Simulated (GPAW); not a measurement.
# Al2O3 (R3m) in GPAW: further runs, part 2 of 2

GPAW 26.7.0.

## Step 4: Dielectric tensor, LDA

This run uses another cell than the first one, of 9.00 Å³/atom, 1.042 times its volume.

Input file run.py:

```python
import numpy as np
from ase import Atoms
from ase.dft.bandgap import bandgap
from ase.io import write
from gpaw import GPAW, PW
from gpaw.response.df import DielectricFunction

atoms = Atoms(['Al', 'Al', 'O', 'O', 'O'],
              cell=[[1.500843248, 0.8665122532, 5.76671378],
                    [-1.500843248, 0.8665122532, 5.76671378],
                    [0.0, -1.7330245065, 5.76671378]],
              scaled_positions=[[0.30673961, 0.30673961, 0.30673961],
                                [0.80706128, 0.80706128, 0.80706128],
                                [0.19349481, 0.19349481, 0.19349481],
                                [0.41787587, 0.41787587, 0.41787587],
                                [0.97182741, 0.97182741, 0.97182741]],
              pbc=True)

calc = GPAW(mode=PW(600),
            xc='LDA',
            kpts={'size': (8, 8, 8), 'gamma': True},
            occupations={'name': 'fermi-dirac', 'width': 0.001},
            nbands=24,
            convergence={'density': 1e-06},
            maxiter=150,
            txt='gpaw.txt')
atoms.calc = calc
energy = atoms.get_potential_energy()
calc.write('gs.gpw')
write('result.traj', atoms)
print(f'Energy: {energy:.6f} eV')
print('Fermi level:', round(calc.get_fermi_level(), 4), 'eV')
print(f'Gap: {bandgap(calc)[0]:.4f} eV, direct: {bandgap(calc, direct=True)[0]:.4f} eV')

for size in [(11, 11, 11)]:
    name = 'x'.join(str(n) for n in size)
    dense = calc.fixed_density(kpts={'size': size, 'gamma': True},
                               nbands=58, convergence={'bands': 52, 'eigenstates': 1e-7},
                               update_fermi_level=True, txt=f'dense-{name}.txt')
    dense.write(f'{name}.gpw', mode='all')
    df = DielectricFunction(f'{name}.gpw', frequencies=np.array([0.0]), hilbert=False, eta=0.001,
                            ecut=80, nbands=52, intraband=False, txt=f'df-{name}.txt')
    for xc in ['RPA']:
        for direction in ['x', 'y', 'z', [0, 1, 1], [1, 0, 1], [1, 1, 0]]:
            e0, e = df.get_macroscopic_dielectric_constant(xc=xc, direction=direction)
            print(f'{name} {xc} {direction}: {e0:.4f} without, {e:.4f} with local fields')
```

Potentials or basis: the program's PAW data sets (release 1.2.1) made for this functional, pw.

Run with:

```bash
OMP_NUM_THREADS=1 python run.py
```

gpaw.txt:

```text
__  _  _
 | _ |_)|_||  |
 |__||  | ||/\| - 26.7.0

Input parameters:
  mode=PW(ecut=600.0),
  convergence={'density': 1e-06},
  kpts=MonkhorstPack(size=(8, 8, 8), gamma=True),
  maxiter=150,
  nbands=24,
  occupations=Occupations(name='fermi-dirac', width=0.001),
  xc=XC(name='LDA')

Diagonalizing LCAO Hamiltonian
Converting LCAO to pw mode

       O

       Al

       O

       Al

       O

Atoms  # Å, Bohr magnetons
|   | symbol |         x |         y |         z |    initial magnetic moments |
|---|--------|-----------|-----------|-----------|-----------------------------|
| 0 |     Al | -0.000000 | -0.000000 |  5.306639 | ( 0.0000,  0.0000,  0.0000) |
| 1 |     Al |  0.000000 | -0.000000 | 13.962274 | ( 0.0000,  0.0000,  0.0000) |
| 2 |      O | -0.000000 | -0.000000 |  3.347488 | ( 0.0000,  0.0000,  0.0000) |
| 3 |      O |  0.000000 | -0.000000 |  7.229312 | ( 0.0000,  0.0000,  0.0000) |
| 4 |      O | -0.000000 | -0.000000 | 16.812752 | ( 0.0000,  0.0000,  0.0000) |

Unit cell  # Å
| periodic |         x |         y |        z |  lengths |    angles |
|----------|-----------|-----------|----------|----------|-----------|
|      yes |  1.500843 |  0.866512 | 5.766714 | 6.021492 | 28.866005 |
|      yes | -1.500843 |  0.866512 | 5.766714 | 6.021492 | 28.866005 |
|      yes |  0.000000 | -1.733025 | 5.766714 | 6.021492 | 28.866005 |

Number of symmetries: 6
Symmetry operations  # r_c * U_cc + t_c -> r_c
|   | kind |            matrix            |
|---|------|------------------------------|
| 0 |  E   |  1, 0, 0,  0, 1, 0,  0, 0, 1 |
| 1 |  σ   |  1, 0, 0,  0, 0, 1,  0, 1, 0 |
| 2 |  σ   |  0, 1, 0,  1, 0, 0,  0, 0, 1 |
| 3 |  C3  |  0, 1, 0,  0, 0, 1,  1, 0, 0 |
| 4 |  C3  |  0, 0, 1,  1, 0, 0,  0, 1, 0 |
| 5 |  σ   |  0, 0, 1,  0, 1, 0,  1, 0, 0 |

BZ-sampling:
  Number of BZ points: 512
  Number of IBZ points: 65

  Monkhorst-Pack size: [8, 8, 8]
  Monkhorst-Pack shift: [0.0625, 0.0625, 0.0625]

K-points  # in reciprocal-cell coordinates
|     |                                coordinates |     weight |
|-----|--------------------------------------------|------------|
|   0 | (  0.00000000,   0.00000000,   0.00000000) | 0.00195312 |
|   1 | (  0.12500000,   0.00000000,  -0.12500000) | 0.01171875 |
|   2 | (  0.12500000,   0.00000000,   0.00000000) | 0.01171875 |
|   3 | (  0.12500000,   0.12500000,  -0.12500000) | 0.01171875 |
|   4 | (  0.12500000,   0.12500000,   0.00000000) | 0.01171875 |
|   5 | (  0.12500000,   0.12500000,   0.12500000) | 0.00390625 |
|   6 | (  0.25000000,  -0.12500000,  -0.12500000) | 0.01171875 |
|   7 | (  0.25000000,   0.00000000,  -0.25000000) | 0.01171875 |
|   8 | (  0.25000000,   0.00000000,  -0.12500000) | 0.02343750 |
|   9 | (  0.25000000,   0.00000000,   0.00000000) | 0.01171875 |
| ... |                                            |            |
|  64 | (  0.50000000,   0.50000000,   0.50000000) | 0.00195312 |

Plane wave coefficients: 1522
Cutoff: 600.0 eV

Spin-components: 1 (collinear spins)
Bands:           24
Projectors:      25
Spin-degeneracy: 2
Datatype:        complex128

Parallelization:
  kpt:    1
  domain: 1
  band:   1

Density:
  Valence electrons: 24.0
  Components: 1
  Grid points: [35 35 35]
  Charge: 0.0  # |e|

Potential:
  Grid points: [35 35 35]

species:
  Al:
    name:    Aluminium
    Z:       13.0
    valence: 3
    core:    10
    charge:  0.0  # [|e|]
    compensation charges:
      type: gauss
      rc: 0.34  # [Å]
      lmax: 2
    cutoffs:
      filter: 1.91  # [Å]
      core: 2.36  # [Å]
    projectors
    | kind |    occ | energy [eV] | rcut [Å] |
    |------|--------|-------------|----------|
    |   3s |  2.000 |      -7.830 |    1.085 |
    |   3p |  1.000 |      -2.783 |    1.085 |
    |    s |        |      19.382 |    1.085 |
    |    p |        |      24.428 |    1.085 |
    |    d |        |       0.000 |    1.085 |

    Using partial waves for Al as LCAO basis

  O:
    name:    Oxygen
    Z:       8.0
    valence: 6
    core:    2
    charge:  0.0  # [|e|]
    compensation charges:
      type: gauss
      rc: 0.21  # [Å]
      lmax: 2
    cutoffs:
      filter: 1.17  # [Å]
      core: 0.83  # [Å]
    projectors
    | kind |    occ | energy [eV] | rcut [Å] |
    |------|--------|-------------|----------|
    |   2s |  2.000 |     -23.752 |    0.688 |
    |   2p |  4.000 |      -9.195 |    0.598 |
    |    s |        |       3.459 |    0.688 |
    |    p |        |      18.016 |    0.598 |
    |    d |        |       0.000 |    0.619 |

    Using partial waves for O as LCAO basis

Reference energy: -19240.566820  # eV

eigensolver:
  PPCG
  Converge bands: occupied
  niter=2

density mixing:
  MSR1-Mixer
  Pratt-step length: 0.05
  Maximum mixing coefficient: 0.75
  Old densities: 10
  SVD Regularization: 0.005
  Good broyden scale: 1.0
  Trust region scale: 1.0
  Backstep threshold: 4.0
  History deletion threshold: 6.0
  Fourier metric: weight=20.0, sigma=0.015

occupation numbers:
  Fermi-Dirac:
    width: 0.0010  # eV

poisson solver:
  ecut: 4800.0  # eV

xc functional:
  name: None

convergence criteria:
- Maximum integral of absolute [dens]ity change: 1e-06 electrons / valence electron
- Maximum [total energy] change in last 3 cyles: 0.0005 eV / valence electron
- Maximum integral of absolute [eigenst]ate change: 4e-08 eV^2 / valence electron
maximum number of iterations: 150

SCF iterations
|iter     | |      energy | eigst |  dens |
|---------|-|-------------|-------|-------|
|iter:   1| |  -45.277202 | -0.14 |       |
|iter:   2| |  -44.273984 | -2.22 | -0.70 |
|iter:   3| |  -41.244122 | -1.14 | -0.75 |
|iter:   4| |  -41.224609 | -3.39 | -1.35 |
|iter:   5| |  -41.222728 | -3.78 | -1.66 |
|iter:   6| |  -41.222796c| -5.88 | -2.82 |
|iter:   7| |  -41.222806c| -6.20 | -3.25 |
|iter:   8| |  -41.222802c| -6.87 | -3.78 |
|iter:   9| |  -41.222802c| -7.87c| -4.59 |
|iter:  10| |  -41.222802c| -8.36c| -5.01 |
|iter:  11| |  -41.222802c| -8.97c| -5.42 |
|iter:  12| |  -41.222802c|-10.19c| -6.24c|

Converged in 12 steps
Energy contributions relative to reference atoms: (reference = -19240.566820)

Energy contributions:
  Kinetic:          42.219449
  Coulomb:         -37.463144
  Zero:              0.410690
  External:          0.000000
  Xc:              -46.389797
  Entropy:          -0.000000
  Spinorbit:         0.000000
  ----------------------------
  Free energy:     -41.222802
  Extrapolated:    -41.222802

dipole moment: (-0.000000, -0.000000, 39.624840)  # |e|*Ang

Fermi level: 6.607
Eigenvalues  # (at kpt = [0.000, 0.000, 0.000])
| band index |      eig [eV] | occ [0-2] |
|------------|---------------|-----------|
|          0 |       -13.527 |     2.000 |
|        ... |               |           |
|          4 |         1.587 |     2.000 |
|          5 |         2.184 |     2.000 |
|          6 |         2.184 |     2.000 |
|          7 |         4.167 |     2.000 |
|          8 |         4.167 |     2.000 |
|          9 |         5.079 |     2.000 |
[... 8 lines left out ...]
|         18 |        19.833 |     0.000 |
|         19 |        19.833 |     0.000 |
|        ... |               |           |
|         23 |        25.020 |     0.000 |

Gap: 4.227 eV
Transition (v -> c):
  (s=0, k=0, n=11, [0.00, 0.00, 0.00]) -> (s=0, k=0, n=12, [0.00, 0.00, 0.00])
No difference between direct/indirect transitions
# Writing to gs.gpw (mode='')
```

What came out:

```yaml
Free_energy: -41.2228 eV
Band_gap_on_the_k_mesh: 4.23 eV, direct
Electronic_dielectric_tensor_diagonal: 3.19, 3.19, 3.10
```

Electronic dielectric tensor:
```
3.19 0.00 0.00
0.00 3.19 0.00
0.00 0.00 3.10
```

Caveat: the long-wavelength limit can be off by a per cent or two; an odd mesh through Γ misses points on the zone boundary, where band edges often lie; the program warned that so skewed a cell can give wrong results.

## Step 5: Dielectric tensor, LDA

This run uses another cell than the first one, of 9.18 Å³/atom, 1.062 times its volume.

Edit run.py of step 4 so:

```diff
@@ -8,5 +8,5 @@
 atoms = Atoms(['Al', 'Al', 'O', 'O', 'O'],
-              cell=[[1.500843248, 0.8665122532, 5.76671378],
-                    [-1.500843248, 0.8665122532, 5.76671378],
-                    [0.0, -1.7330245065, 5.76671378]],
+              cell=[[1.5107828969, 0.8722509122, 5.8049050505],
+                    [-1.5107828969, 0.8722509122, 5.8049050505],
+                    [0.0, -1.7445018245, 5.8049050505]],
               scaled_positions=[[0.30673961, 0.30673961, 0.30673961],
```

Potentials or basis: the program's PAW data sets (release 1.2.1) made for this functional, pw.

Run with:

```bash
OMP_NUM_THREADS=1 python run.py
```

gpaw.txt:

```text
__  _  _
 | _ |_)|_||  |
 |__||  | ||/\| - 26.7.0

Input parameters:
  mode=PW(ecut=600.0),
  convergence={'density': 1e-06},
  kpts=MonkhorstPack(size=(8, 8, 8), gamma=True),
  maxiter=150,
  nbands=24,
  occupations=Occupations(name='fermi-dirac', width=0.001),
  xc=XC(name='LDA')

Diagonalizing LCAO Hamiltonian
Converting LCAO to pw mode

       O

       Al

       O

       Al

       O

Atoms  # Å, Bohr magnetons
|   | symbol |         x |         y |         z |    initial magnetic moments |
|---|--------|-----------|-----------|-----------|-----------------------------|
| 0 |     Al | -0.000000 | -0.000000 |  5.341783 | ( 0.0000,  0.0000,  0.0000) |
[... 156 lines left out ...]
|iter:   1| |  -45.220555 | -0.14 |       |
|iter:   2| |  -44.220362 | -2.21 | -0.70 |
|iter:   3| |  -41.227763 | -1.15 | -0.75 |
|iter:   4| |  -41.207405 | -3.41 | -1.35 |
|iter:   5| |  -41.205124 | -3.80 | -1.66 |
|iter:   6| |  -41.205190c| -5.79 | -2.81 |
|iter:   7| |  -41.205200c| -6.05 | -3.23 |
|iter:   8| |  -41.205194c| -6.74 | -3.67 |
|iter:   9| |  -41.205194c| -7.77c| -4.59 |
|iter:  10| |  -41.205194c| -8.25c| -5.00 |
|iter:  11| |  -41.205194c| -8.93c| -5.36 |
|iter:  12| |  -41.205194c|-10.18c| -6.25c|

Converged in 12 steps
Energy contributions relative to reference atoms: (reference = -19240.566820)

Energy contributions:
  Kinetic:          37.381730
  Coulomb:         -33.675544
  Zero:              0.417508
  External:          0.000000
  Xc:              -45.328887
  Entropy:          -0.000000
  Spinorbit:         0.000000
  ----------------------------
  Free energy:     -41.205194
  Extrapolated:    -41.205194

dipole moment: (0.000000, -0.000000, 40.001108)  # |e|*Ang

Fermi level: 6.304
Eigenvalues  # (at kpt = [0.000, 0.000, 0.000])
| band index |      eig [eV] | occ [0-2] |
|------------|---------------|-----------|
|          0 |       -13.610 |     2.000 |
|        ... |               |           |
|          4 |         1.437 |     2.000 |
|          5 |         2.008 |     2.000 |
|          6 |         2.008 |     2.000 |
|          7 |         3.994 |     2.000 |
|          8 |         3.994 |     2.000 |
|          9 |         4.876 |     2.000 |
[... 8 lines left out ...]
|         18 |        19.431 |     0.000 |
|         19 |        19.431 |     0.000 |
|        ... |               |           |
|         23 |        24.567 |     0.000 |

Gap: 4.053 eV
Transition (v -> c):
  (s=0, k=0, n=11, [0.00, 0.00, 0.00]) -> (s=0, k=0, n=12, [0.00, 0.00, 0.00])
No difference between direct/indirect transitions
# Writing to gs.gpw (mode='')
```

df-11x11x11.txt:

```text
FrequencyGridDescriptor(from 0.000 to 0.000 eV, 1 points)
FrequencyGridDescriptor(from 0.000 to 0.000 eV, 1 points)

Calculating chi0 body with:
    Ground state adapter containing:
    Number of spins: 1
    Number of kpoints: 1331
    Number of irreducible kpoints: 146
    Number of completely occupied states: 12
    Number of partially occupied states: 12

    Linear response parametrization:
    q_c: [0.0, 0.0, 0.0]
    Number of frequency points: 1
    Planewave cutoff: 80.0
    Number of bands: 52
    Number of planewaves: 69
    Broadening (eta): 0.001

Integrating chi0 body.

Symmetries of q_c:
    Direct symmetries (Uq -> q): 6
    Indirect symmetries (TUq -> q): 6
In total 12 allowed symmetries.

Integral kind: response function

Calculating chi0 optical extensions with:
    Ground state adapter containing:
    Number of spins: 1
    Number of kpoints: 1331
    Number of irreducible kpoints: 146
    Number of completely occupied states: 12
    Number of partially occupied states: 12

    Linear response parametrization:
    Number of frequency points: 1
    Planewave cutoff: 80.0
    Number of bands: 52
    Number of planewaves: 69
    Broadening (eta): 0.001
Integrating chi0 head and wings.

Symmetries of q_c:
    Direct symmetries (Uq -> q): 6
    Indirect symmetries (TUq -> q): 6
In total 12 allowed symmetries.

Integral kind: response function wings

Finished calculating chi0
```

Results:

```
Free energy                             : -41.2052 eV
Band gap on the k mesh                  : 4.05 eV, direct
Electronic dielectric tensor (diagonal) : 3.21, 3.21, 3.12
```

Electronic dielectric tensor:
```
3.21 0.00 0.00
0.00 3.21 0.00
0.00 0.00 3.12
```

Caveat: the long-wavelength limit can be off by a per cent or two; an odd mesh through Γ misses points on the zone boundary, where band edges often lie; the program warned that so skewed a cell can give wrong results.
